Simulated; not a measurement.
# Hf2Au under changes of volume

One of the cells (20.191 Å³/atom); the others are scaled copies at fixed shape and fractional positions:

```xyz
3
Lattice="-1.6155 1.6155 5.8029 1.6155 -1.6155 5.8029 1.6155 1.6155 -5.8029" Properties=species:S:1:pos:R:3 pbc="T T T"
Au    0.0000    0.0000    0.0000
Hf    0.0000    0.0000    7.6598
Hf    0.0000    0.0000    3.9459
```

```yaml
Program: an electronic-structure code
Functional: PBE
Potentials_or_basis: built-in PAW
Cutoff: "420 eV (not typed: the program's choice for these potentials)"
k_mesh: 12 × 12 × 12
Occupations: fermi-dirac, width 0.05 eV
Spin: no spin polarisation
```

```tsv
volume (Å³/atom)	energy over the lowest point (meV/atom)	pressure (GPa)	largest force (eV/Å)
18.980	?	?	?
19.384	36.68	9.8	0.549
19.788	16.47	6.3	0.517
20.191	4.51	3.2	0.491
20.595	0.00	0.4	0.469
20.999	2.20	-2.1	0.452
21.403	10.47	-4.4	0.439
```

Q: What does the run at 18.980 Å³/atom give?

A: Energy over the lowest point 66.03 meV/atom; pressure 13.6 GPa; largest force 0.588 eV/Å.

Worked out: A Birch-Murnaghan fit of order 3 (a polynomial in V^(-2/3)) to the other rows has its minimum at 20.66 Å³/atom with B0 = V·E''(V) = 134 GPa and B' = 4.2 at fixed shape and positions, which overstates the stiffness. It gives 66.07 meV/atom at 18.980 Å³/atom, against the run's 66.03, and -dE/dV = 13.6 GPa, against 13.6.

Energies are extrapolated to zero smearing.

Run times: 7 timed runs behind this (PBE single point; inputs of 3 atoms) took 11 to 19 s of wall time each (median 12 s), on 2 threads of Intel Xeon at 2.7 GHz. Launch command: `dft run input.yaml --threads 2 --pin off --max-ram 5120MiB --backend cpu --events-out ev --progress --plain --runs-dir out`. The hosts were shared, and the program was a development build.
